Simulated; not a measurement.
# Al3Ni5: convergence and cost

An exercise on one series of results from a longer session: the logs are not shown, and one member is left open.

Method: DFT PBE, scalar-relativistic, plane waves, PAW.

**The starting structure**

The structure is orthorhombic, space group Cmmm (No. 65). Conventional cell: a = 6.556 Å, b = 7.401 Å, c = 3.725 Å, α = 90.00°, β = 90.00°, γ = 90.00°. Al (site symmetry mmm) has 8 Ni at 2.37 to 2.47 Å in its first shell of neighbours. Around Al (site symmetry m2m) lie 10 Ni at 2.44 to 2.53 Å and 2 Al at 2.78 Å. Around Ni (site symmetry mmm) lie 8 Ni at 2.47 to 2.60 Å and 4 Al at 2.48 Å. Around Ni (site symmetry 2/m) lie 6 Al at 2.47 to 2.49 Å and 6 Ni at 2.47 to 2.63 Å. Ni (site symmetry 2mm) is surrounded by 6 Al at 2.37 to 2.53 Å and 6 Ni at 2.60 to 2.63 Å.

Structure file:

```xyz
8
Lattice="3.2778 -3.7005 0.0000 3.2778 3.7005 0.0000 0.0000 0.0000 3.7253" Properties=species:S:1:pos:R:3 pbc="T T T"
Al    3.2778    0.0000    0.0000
Al    3.2778   -2.0629    1.8626
Al    3.2778    2.0629    1.8626
Ni    0.0000    0.0000    0.0000
Ni    1.6389    1.8502    0.0000
Ni    1.6389   -1.8502    0.0000
Ni    1.8087    0.0000    1.8626
Ni    4.7470    0.0000    1.8626
```

Source of the structure: the Materials Project (structure only). It is taken as it stands there.

**The base input**

Input file input.yaml:

```yaml
crystal:
  lattice:
    - [3.2778494058, -3.7004715487, 0.0]
    - [3.2778494058, 3.7004715487, 0.0]
    - [0.0, 0.0, 3.72527337]
  atoms:
    - { symbol: Al, position: [0.5, 0.5, 0.0] }
    - { symbol: Al, position: [0.77873701, 0.22126299, 0.5] }
    - { symbol: Al, position: [0.22126299, 0.77873701, 0.5] }
    - { symbol: Ni, position: [0.0, 0.0, 0.0] }
    - { symbol: Ni, position: [0.0, 0.5, 0.0] }
    - { symbol: Ni, position: [0.5, 0.0, 0.0] }
    - { symbol: Ni, position: [0.27589205, 0.27589205, 0.5] }
    - { symbol: Ni, position: [0.72410795, 0.72410795, 0.5] }
basis:
  ecutwfc: 420
kpoints:
  mp_grid: { grid: [8, 8, 10] }
hamiltonian:
  xc: pbe
scf:
  occupations: { method: gaussian, width: 0.1 }
output:
  forces: true
  stress: true
  eigenvalues: true
  populations: true
  write_density: true
  write_potential: true
  elf: true
  volumetric_format: npy
```

It was run beforehand and gave: -3851.9421 eV/atom at zero smearing, pressure 6.87 GPa, largest force 0.042 eV/Å, no gap on the mesh, in 7 SCF cycles and 48 s.

The first run:

Input file input.yaml:

```yaml
crystal:
  lattice:
    - [3.2778494058, -3.7004715487, 0.0]
    - [3.2778494058, 3.7004715487, 0.0]
    - [0.0, 0.0, 3.72527337]
  atoms:
    - { symbol: Al, position: [0.5, 0.5, 0.0] }
    - { symbol: Al, position: [0.77873701, 0.22126299, 0.5] }
    - { symbol: Al, position: [0.22126299, 0.77873701, 0.5] }
    - { symbol: Ni, position: [0.0, 0.0, 0.0] }
    - { symbol: Ni, position: [0.0, 0.5, 0.0] }
    - { symbol: Ni, position: [0.5, 0.0, 0.0] }
    - { symbol: Ni, position: [0.27589205, 0.27589205, 0.5] }
    - { symbol: Ni, position: [0.72410795, 0.72410795, 0.5] }
basis:
  ecutwfc: 420
kpoints:
  mp_grid: { grid: [1, 1, 1] }
hamiltonian:
  xc: pbe
scf:
  occupations: { method: gaussian, width: 0.1 }
output:
  forces: true
  stress: true
  eigenvalues: true
```

On the command line:

```sh
dft run input.yaml --threads 2 --pin off --max-ram 5120MiB --backend cpu --events-out ev --progress --plain --runs-dir out
```

Among the steps run: K-point mesh set to 1×1×1; K-point mesh set to 2×2×2; K-point mesh set to 2×2×4; K-point mesh set to 4×4×4; K-point mesh: 4×4×6; K-point mesh: 6×6×6; K-point mesh: 6×6×8; K-point mesh: 10×10×12; K-point mesh set to 12×12×14; K-point mesh: 12×12×16.

One table of the session follows, with a row left open; its other results are not shown here.

It belongs to the step «The sweep of the k-point mesh side by side». 

| mesh | ΔE (meV/atom) | pressure (GPa) | largest change of a force component (eV/Å) |
| --- | --- | --- | --- |
| 1×1×1 | 652 | 11.14 | 0.556 |
| 2×2×2 | ? | ? | ? |
| 2×2×4 | 7.26 | 6.92 | 0.042 |
| 4×4×4 | -5.75 | 6.86 | 0.037 |
| 4×4×6 | -2.26 | 6.86 | 0.035 |
| 6×6×6 | 1.45 | 6.89 | 0.006 |
| 6×6×8 | -0.58 | 6.86 | 0.008 |
| 8×8×10 | -0.04 | 6.87 | 0.004 |
| 10×10×12 | -0.25 | 6.86 | 0.001 |
| 12×12×14 | -0.12 | 6.87 | 0.001 |
| 12×12×16 | 0.00 | 6.87 | 0.000 |

**Question.** Estimate the row for 2×2×2.

As computed: ΔE (meV/atom): -46.4; pressure (GPa): 5.89; largest change of a force component (eV/Å): 0.191. In the column «ΔE (meV/atom)» it is the lowest.

Caveats from the session: The error changes sign along the series, since a k mesh isn't variational, and a metal needs dense meshes to resolve its Fermi surface. The final runs have no spin polarisation, so a magnetic state may lie lower.

Cost: 11 of the runs behind this (PBE single point; inputs of 8 atoms) took 2 s to 2 min of wall time each (median 17 s), on 2 threads of Intel Xeon at 2.5 GHz (Skylake/Cascade Lake). The hosts were shared, so the times are rough. The program was a development build.
